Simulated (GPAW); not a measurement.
# TiRu (Pm-3m) in GPAW: further runs, part 3 of 3

GPAW 26.7.0.

## 4. Phonons, PBE+D3(BJ)

Input file run.py:

```python
import json
import numpy as np
from ase import Atoms
from ase.calculators.mixing import SumCalculator
from ase.constraints import FixSymmetry
from ase.filters import FrechetCellFilter
from ase.io import read, write
from ase.optimize import BFGS
from dftd3.ase import DFTD3
from phonopy import Phonopy
from phonopy.structure.atoms import PhonopyAtoms
from gpaw import GPAW, PW

atoms = read('TiRu.xyz')

calc = GPAW(mode=PW(600),
            xc='PBE',
            kpts={'size': (9, 9, 9), 'gamma': True},
            occupations={'name': 'fermi-dirac', 'width': 0.05},
            nbands=27,
            convergence={'density': 1e-06, 'eigenstates': 1e-09},
            maxiter=150,
            txt='gpaw.txt')
atoms.calc = SumCalculator([calc, DFTD3(method='pbe', damping='d3bj')])
atoms.set_constraint(FixSymmetry(atoms))
BFGS(FrechetCellFilter(atoms), trajectory='relax.traj', logfile='-').run(fmax=0.005, steps=40)
atoms.set_constraint()
energy = atoms.get_potential_energy()
forces = atoms.get_forces()
stress = atoms.get_stress()
calc.write('gs.gpw')
write('result.traj', atoms)
print('Cell:', atoms.cell.cellpar().round(4))
print(atoms.get_scaled_positions().round(5))

def force_constants(scale):
    unit = PhonopyAtoms(symbols=atoms.get_chemical_symbols(), cell=atoms.cell[:] * scale**(1 / 3),
                        scaled_positions=atoms.get_scaled_positions())
    ph = Phonopy(unit, supercell_matrix=np.diag([1, 1, 1]), primitive_matrix=np.eye(3), symprec=1e-4)
    ph.generate_displacements(distance=0.03)
    forces = []
    for i, sc in enumerate(ph.supercells_with_displacements):
        a = Atoms(sc.symbols, cell=sc.cell, scaled_positions=sc.scaled_positions, pbc=True)
        c = GPAW(mode=PW(510),
                 xc='PBE',
                 kpts={'size': (9, 9, 9), 'gamma': True},
                 occupations={'name': 'fermi-dirac', 'width': 0.05},
                 nbands=27,
                 convergence={'density': 1e-06, 'eigenstates': 1e-09},
                 maxiter=150,
                 txt=f'disp-{scale:.3f}-{i:02d}.txt')
        a.calc = SumCalculator([c, DFTD3(method='pbe', damping='d3bj')])
        f = a.get_forces()
        forces.append(f - f.mean(axis=0))
        print(f'displacement {i}: drift', f.mean(axis=0).round(5), flush=True)
    ph.forces = forces
    ph.produce_force_constants()
    ph.symmetrize_force_constants()
    return ph

qpoints = [[0.0, 0.0, 0.0]]
results = {}
for scale in [1.0]:
    ph = force_constants(scale)
    ph.run_qpoints(qpoints)
    nu = ph.qpoints.frequencies * 33.35641  # THz to cm^-1
    results[f'{scale:.3f}'] = nu.tolist()
    for qp, f in zip(qpoints, nu):
        print(scale, np.round(qp, 4), f.round(2))
json.dump(results, open('phonons.json', 'w'))
```

Input file TiRu.xyz:

```xyz
2
Lattice="3.0670000000 0.0000000000 0.0000000000 0.0000000000 3.0670000000 0.0000000000 0.0000000000 0.0000000000 3.0670000000" Properties=species:S:1:pos:R:3 pbc="T T T"
Ru     0.0000000000      0.0000000000      0.0000000000
Ti     1.5335000000      1.5335000000      1.5335000000
```

Potentials or basis: GPAW PAW data sets (gpaw-data 1.2.1), pw.

Run with:

```console
$ OMP_NUM_THREADS=1 python run.py
```

gpaw.txt:

```text
__  _  _
 | _ |_)|_||  |
 |__||  | ||/\| - 26.7.0

Input parameters:
  mode=PW(ecut=600.0),
  convergence={'density': 1e-06, 'eigenstates': 1e-09},
  kpts=MonkhorstPack(size=(9, 9, 9), gamma=True),
  maxiter=150,
  nbands=27,
  occupations=Occupations(name='fermi-dirac', width=0.05),
  xc=XC(name='PBE')

Diagonalizing LCAO Hamiltonian
Converting LCAO to pw mode
   .-------.
  /|       |
 * |       |
 | |  Ti   |
 | .-------.
 |/       /
 Ru------*

Atoms  # Å, Bohr magnetons
|   | symbol |        x |        y |        z |    initial magnetic moments |
|---|--------|----------|----------|----------|-----------------------------|
| 0 |     Ru | 0.000000 | 0.000000 | 0.000000 | ( 0.0000,  0.0000,  0.0000) |
| 1 |     Ti | 1.533500 | 1.533500 | 1.533500 | ( 0.0000,  0.0000,  0.0000) |

Unit cell  # Å
| periodic |        x |        y |        z |  lengths |    angles |
|----------|----------|----------|----------|----------|-----------|
|      yes | 3.067000 | 0.000000 | 0.000000 | 3.067000 | 90.000000 |
|      yes | 0.000000 | 3.067000 | 0.000000 | 3.067000 | 90.000000 |
|      yes | 0.000000 | 0.000000 | 3.067000 | 3.067000 | 90.000000 |

Number of symmetries: 48
Symmetry operations  # r_c * U_cc + t_c -> r_c
|    | kind |            matrix            |
|----|------|------------------------------|
|  0 |  E   |  1, 0, 0,  0, 1, 0,  0, 0, 1 |
|  1 |  σ   |  1, 0, 0,  0, 1, 0,  0, 0,-1 |
|  2 |  σ   |  1, 0, 0,  0, 0, 1,  0, 1, 0 |
|  3 |  C4  |  1, 0, 0,  0, 0, 1,  0,-1, 0 |
|  4 |  C4  |  1, 0, 0,  0, 0,-1,  0, 1, 0 |
|  5 |  σ   |  1, 0, 0,  0, 0,-1,  0,-1, 0 |
|  6 |  σ   |  1, 0, 0,  0,-1, 0,  0, 0, 1 |
|  7 |  C2  |  1, 0, 0,  0,-1, 0,  0, 0,-1 |
|  8 |  σ   |  0, 1, 0,  1, 0, 0,  0, 0, 1 |
[... 233 lines left out ...]
Stress tensor  # eV/Ang^3
|         x |         y |         z |
|-----------|-----------|-----------|
| -0.019311 | -0.000000 |  0.000000 |
| -0.000000 | -0.019311 |  0.000000 |
|  0.000000 |  0.000000 | -0.019311 |

Forces  # eV/Ang
|        x |        y |        z |
|----------|----------|----------|
| -0.00000 | -0.00000 | -0.00000 |  # Ru   0
|  0.00000 |  0.00000 |  0.00000 |  # Ti   1

Interpolating wave functions to new cell

[... 274 lines left out ...]
Interpolating wave functions to new cell

            Ti

       Ru

Atoms  # Å, Bohr magnetons
|   | symbol |        x |        y |        z |    initial magnetic moments |
|---|--------|----------|----------|----------|-----------------------------|
| 0 |     Ru | 0.000000 | 0.000000 | 0.000000 | ( 0.0000,  0.0000,  0.0000) |
| 1 |     Ti | 1.523308 | 1.523308 | 1.523308 | ( 0.0000,  0.0000,  0.0000) |

Unit cell  # Å
| periodic |        x |         y |         z |  lengths |    angles |
|----------|----------|-----------|-----------|----------|-----------|
|      yes | 3.046617 |  0.000000 | -0.000000 | 3.046617 | 90.000000 |
|      yes | 0.000000 |  3.046617 | -0.000000 | 3.046617 | 90.000000 |
|      yes | 0.000000 | -0.000000 |  3.046617 | 3.046617 | 90.000000 |

Number of symmetries: 48
Symmetry operations  # r_c * U_cc + t_c -> r_c
|    | kind |            matrix            |
|----|------|------------------------------|
|  0 |  E   |  1, 0, 0,  0, 1, 0,  0, 0, 1 |
|  1 |  σ   |  1, 0, 0,  0, 1, 0,  0, 0,-1 |
|  2 |  σ   |  1, 0, 0,  0, 0, 1,  0, 1, 0 |
|  3 |  C4  |  1, 0, 0,  0, 0, 1,  0,-1, 0 |
|  4 |  C4  |  1, 0, 0,  0, 0,-1,  0, 1, 0 |
|  5 |  σ   |  1, 0, 0,  0, 0,-1,  0,-1, 0 |
|  6 |  σ   |  1, 0, 0,  0,-1, 0,  0, 0, 1 |
|  7 |  C2  |  1, 0, 0,  0,-1, 0,  0, 0,-1 |
|  8 |  σ   |  0, 1, 0,  1, 0, 0,  0, 0, 1 |
[... 231 lines left out ...]
Stress tensor  # eV/Ang^3
|         x |         y |         z |
|-----------|-----------|-----------|
| -0.049234 |  0.000000 |  0.000000 |
|  0.000000 | -0.049234 |  0.000000 |
|  0.000000 |  0.000000 | -0.049234 |

Forces  # eV/Ang
|        x |        y |        z |
|----------|----------|----------|
|  0.00000 |  0.00000 |  0.00000 |  # Ru   0
| -0.00000 | -0.00000 | -0.00000 |  # Ti   1

Interpolating wave functions to new cell

            Ti

       Ru

Atoms  # Å, Bohr magnetons
|   | symbol |        x |        y |        z |    initial magnetic moments |
|---|--------|----------|----------|----------|-----------------------------|
| 0 |     Ru | 0.000000 | 0.000000 | 0.000000 | ( 0.0000,  0.0000,  0.0000) |
| 1 |     Ti | 1.523445 | 1.523445 | 1.523445 | ( 0.0000,  0.0000,  0.0000) |

Unit cell  # Å
| periodic |         x |         y |         z |  lengths |    angles |
|----------|-----------|-----------|-----------|----------|-----------|
|      yes |  3.046891 |  0.000000 |  0.000000 | 3.046891 | 90.000000 |
|      yes | -0.000000 |  3.046891 | -0.000000 | 3.046891 | 90.000000 |
|      yes |  0.000000 | -0.000000 |  3.046891 | 3.046891 | 90.000000 |

Number of symmetries: 48
Symmetry operations  # r_c * U_cc + t_c -> r_c
|    | kind |            matrix            |
|----|------|------------------------------|
|  0 |  E   |  1, 0, 0,  0, 1, 0,  0, 0, 1 |
|  1 |  σ   |  1, 0, 0,  0, 1, 0,  0, 0,-1 |
|  2 |  σ   |  1, 0, 0,  0, 0, 1,  0, 1, 0 |
|  3 |  C4  |  1, 0, 0,  0, 0, 1,  0,-1, 0 |
|  4 |  C4  |  1, 0, 0,  0, 0,-1,  0, 1, 0 |
|  5 |  σ   |  1, 0, 0,  0, 0,-1,  0,-1, 0 |
|  6 |  σ   |  1, 0, 0,  0,-1, 0,  0, 0, 1 |
|  7 |  C2  |  1, 0, 0,  0,-1, 0,  0, 0,-1 |
|  8 |  σ   |  0, 1, 0,  1, 0, 0,  0, 0, 1 |
[... 229 lines left out ...]
Stress tensor  # eV/Ang^3
|         x |         y |         z |
|-----------|-----------|-----------|
| -0.048814 |  0.000000 |  0.000000 |
|  0.000000 | -0.048814 |  0.000000 |
|  0.000000 |  0.000000 | -0.048814 |

Forces  # eV/Ang
|       x |       y |       z |
|---------|---------|---------|
| 0.00000 | 0.00000 | 0.00000 |  # Ru   0
| 0.00000 | 0.00000 | 0.00000 |  # Ti   1

# Writing to gs.gpw (mode='')
```

stdout:

```text
Step          Energy          fmax
BFGS:    0      -18.894499        0.398249
BFGS:    1      -18.898807        0.228356
BFGS:    2      -18.899854        0.005498
BFGS:    3      -18.899857        0.000068
Cell: [ 3.0469  3.0469  3.0469 90.     90.     90.    ]
[[0.  0.  0. ]
 [0.5 0.5 0.5]]
displacement 0: drift [-3.e-05  0.e+00  0.e+00]
displacement 1: drift [-7.e-05  0.e+00  0.e+00]
1.0 [0. 0. 0.] [  0.     0.     0.   231.98 231.98 231.98]
```

Run time: 97 s. Hardware: 1 thread of Arm Neoverse V2, shared host; peak memory 0.3 GiB.

What came out:

* Free energy: -18.9013 eV
* Relaxed volume: 14.14 Å³/atom
* Relaxed cell: a = 3.047 Å, b = 3.047 Å, c = 3.047 Å, α = 90.00°, β = 90.00°, γ = 90.00°
* Space group after relaxing (to 0.05 Å): Pm-3m (No. 221)
* Pressure after relaxing: 0.0 GPa
* Band gap on the k mesh: none (metal or under the smearing width)
* Highest phonon frequency at Γ: 232 cm⁻¹
* Dispersion energy per atom: -0.662 eV

Final structure:
```
Ru Ti
1.0
     3.04689    0.00000    0.00000
     0.00000    3.04689    0.00000
     0.00000    0.00000    3.04689
Ru Ti
1 1
Cartesian
  0.0000 0.0000 0.0000
  1.5234 1.5234 1.5234
```

Levels at points of the mesh, in eV from the Fermi level:
| k point | band 10 | band 11 | band 12 | band 13 | band 14 | band 15 | band 16 | band 17 | band 18 | band 19 |
| --- | --- | --- | --- | --- | --- | --- | --- | --- | --- | --- |
| (0.00, 0.00, 0.00) | -5.00 | -5.00 | -1.47 | -1.47 | -1.47 | 1.59 | 1.59 | 3.37 | 3.37 | 3.37 |

Phonon frequencies in cm⁻¹ (negative: imaginary):
```
              q point        frequencies
(0.000, 0.000, 0.000)  0 0 0 232 232 232
```

Caveat: the cutoff is short for stress and forces, so pressures can be off by a GPa or more; pairwise dispersion overbinds metals, which lowers pressure and volume.

## 5. The runs side by side

```tsv
level	gap on the mesh (eV)	pressure (GPa)
PBE	none	0.0
PBE+D3	none	0.0
PBE+D3(BJ)	none	0.0
```

Alike in all rows: task phonons; potentials or basis GPAW PAW data sets (gpaw-data 1.2.1), pw; no spin polarisation; cell relaxed; k mesh 9 × 9 × 9; cutoff (eV) 510; smearing fermi-dirac 0.05 eV.

Caveats: the cutoff is short for stress and forces, so pressures can be off by a GPa or more; pairwise dispersion overbinds metals, which lowers pressure and volume (some runs).

Absolute energies hang on the potentials; compare differences alone.
